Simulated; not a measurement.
# MgS3: equation of state with PBEsol

Crystal: MgS3.

```xyz
4
Lattice="4.2306 0.0000 0.0000 0.0000 4.8304 0.0000 0.0000 0.0000 3.6644" Properties=species:S:1:pos:R:3 pbc="T T T"
S     2.1153    2.4152    2.3992
S     0.0000    0.0000    1.2652
S     2.1153    0.0000    2.0406
Mg    0.0000    2.4152    0.4025
```

The cell comes from a database or a generator and needn't be the stable form of this composition.

```
Program             : unnamed code
Task                : equation of state
Functional          : PBEsol
Potentials or basis : all-electron LAPW, scalar-relativistic
Basis error allowed : 0.001 eV/atom
k mesh              : 6 × 6 × 7
Occupations         : fermi-dirac, width 0.05 eV
Spin                : no spin polarisation
```

```
Equilibrium volume                        : 18.26 Å³/atom
Bulk modulus at fixed shape and positions : 76 GPa
Pressure derivative of the bulk modulus   : 4.1
```

Energy against volume, from the lowest point:
| volume (Å³/atom) | energy (meV/atom) |
| --- | --- |
| 17.598 | 5.94 |
| 17.973 | 1.00 |
| 18.347 | 0.00 |
| 18.721 | 2.55 |
| 19.096 | 8.28 |
| 19.470 | 16.89 |
| 19.845 | 28.10 |

All runs of the series together: 3.1 min on 2 threads of Arm Neoverse V2, on a shared host.

Caveat: the cell was scaled at fixed shape and fractional positions, which overstates the stiffness of a crystal with free parameters, most of all of layers and chains.
